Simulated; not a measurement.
**Fe₂As**

Method: r²SCAN, scalar-relativistic; collinear spin; PAW, 500 eV, Γ-centred 8×8×6 mesh, 0.05 eV Gaussian smearing; PAW files: the program's generated set soft_2.

```
Fe As
1.0
     3.80605    0.00000    0.00000
     0.00000    3.80605    0.00000
     0.00000    0.00000    5.80267
Fe As
4 2
Direct
  0.00000 0.00000 0.00000
  0.50000 0.50000 0.00000
  0.00000 0.50000 0.28031
  0.50000 0.00000 0.71969
  0.00000 0.50000 0.71617
  0.50000 0.00000 0.28383
```

The chain of runs began from a cell as deposited in COD, expanded in volume.

The geometry is fixed. Moments are started on Fe in several ways. Signs follow the order of those atoms.

The starts:
- ferromagnetic
- no spin polarisation
- antiferromagnetic in the cell, signs +-+-
- ferrimagnetic in the cell, signs +++-
- small parallel moments

Q: Which start ends lowest, and how far above it lies the solution without spin polarisation?

A: Lowest, alike within 0.5 meV/atom: ferromagnetic; small parallel moments (which grew into the full parallel moments). Without spin polarisation the energy is 683 meV/atom higher.

```tsv
start	largest typed moment (μB)	ΔE (meV/atom)	gap on the mesh (eV)	P (GPa)	final spin moments (μB)
ferromagnetic	3.23	0.0	metal	0.1	Fe 2.65, 2.95
no spin polarisation	0.00	683.3	metal	-22.0	none
antiferromagnetic in the cell, signs +-+-	2.50	148.9	metal	0.1	Fe 2.39, -2.39, 2.99, -2.99
ferrimagnetic in the cell, signs +++-	2.50	113.7	metal	-0.4	Fe 2.47, 2.96, -2.87
small parallel moments	0.50	0.0	metal	0.1	Fe 2.65, 2.95
```

1 further start is left out (unconverged or without a whole record).

The program noted a lower state or an instability beside: antiferromagnetic in the cell, signs +-+-; ferrimagnetic in the cell, signs +++-. The lower rows of the table may be what it saw.

The atoms aren't at rest in: no spin polarisation (forces up to 0.35 eV/Å); antiferromagnetic in the cell, signs +-+- (forces up to 0.74 eV/Å); ferrimagnetic in the cell, signs +++- (forces up to 1.31 eV/Å), so relaxing would lower these rows.

The cell was relaxed in the state of the first row, and its shape doesn't suit: antiferromagnetic in the cell, signs +-+- (uneven stress of 3.2 GPa); ferrimagnetic in the cell, signs +++- (uneven stress of 4.3 GPa).

r²SCAN tends to overstate moments and magnetic energies in metals.

Without spin polarisation the pressure is 22.0 GPa lower than in the lowest state, so the magnetic solution wants the larger cell.

Without a U such compounds often come out with 3d moments too small and a gap closed that the real crystal has.

Only orders that fit these small cells were tried, so the real crystal's order may be another.

Site moments are of spin, integrated over atomic spheres.

A lower state of the open shells can't be excluded.

Time and hardware: 6 of the runs behind this (inputs of 6 atoms) took 16 s to 3.5 min of wall time each (median 1.8 min), on 4 threads of Arm Neoverse V2. Of these: r2SCAN single point (4 runs), 16 s to 3.1 min each; r2SCAN fixed-volume relaxation, 3.5 min. Launch command: `dft run input.yaml --threads 4 --pin off --max-ram 7168MiB --backend cpu --events-out ev --progress --plain --runs-dir out`. The times give a sense of scale, and aren't a controlled comparison. The hosts were shared with other jobs. The program was a development build.
